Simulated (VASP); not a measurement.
Runs of VASP 6.6.1 on TiAl2. Symmetry: Cmmm, No. 65, orthorhombic system. The conventional cell has a = 3.959 Å, b = 12.094 Å, c = 4.032 Å, α = 90.00°, β = 90.00°, γ = 90.00°. Ti (site symmetry m2m) has 10 Al at 2.68 to 2.92 Å as nearest neighbours. Al (site symmetry mmm) is surrounded by 4 Ti at 2.68 Å and 8 Al at 2.83 to 2.93 Å. Al (site symmetry m2m) has 6 Al at 2.67 to 2.93 Å and 6 Ti at 2.84 to 2.92 Å as nearest neighbours. Al (site symmetry mmm) is surrounded by 4 Ti at 2.70 Å and 8 Al at 2.83 to 2.91 Å. 

```csv
task,cell,k mesh,cutoff (eV),mesh quality,gap on the mesh (eV),pressure (GPa),largest force (eV/Å)
single point,"Cmmm, 16.09 Å³/atom",6 × 6 × 4,520,coarse,none,0.0,0.97
single point,"Cmmm, 15.96 Å³/atom",10 × 10 × 10,520,not flagged,none,0.0,0.01
relaxation of cell and atoms,relaxed,6 × 6 × 6,600,not flagged,none,0.0,0.01
single point,"Cmmm, 15.97 Å³/atom",6 × 6 × 6,520,not flagged,none,0.0,(a)
```

Alike in all rows: level PBE; potentials or basis VASP PAW PBE potentials, release 64 (Ti_sv, Al); no spin polarisation; smearing gaussian 0.1 eV.

**Question.** Estimate the missing entries.

**Answer.** (a) 0.03.

Caveats: some runs use coarse meshes; the relaxation stopped at a loose force limit of 0.05 eV/Å, so its end isn't a converged minimum (some runs).

A gap of «none» marks a metal or a gap under the smearing width.

Wall times with 6 atoms in the input: PBE single point (3 runs), 1.7 to 21 min each; PBE cell relaxation, 29 min. They ran on one MPI rank of Intel Xeon 6975P-C (Granite Rapids) or Intel Xeon Platinum 8488C (Sapphire Rapids). Launch command: `mpirun -np 1 vasp_std > vasp.out`. This isn't a like-for-like benchmark. The hosts were shared, so the times are rough.
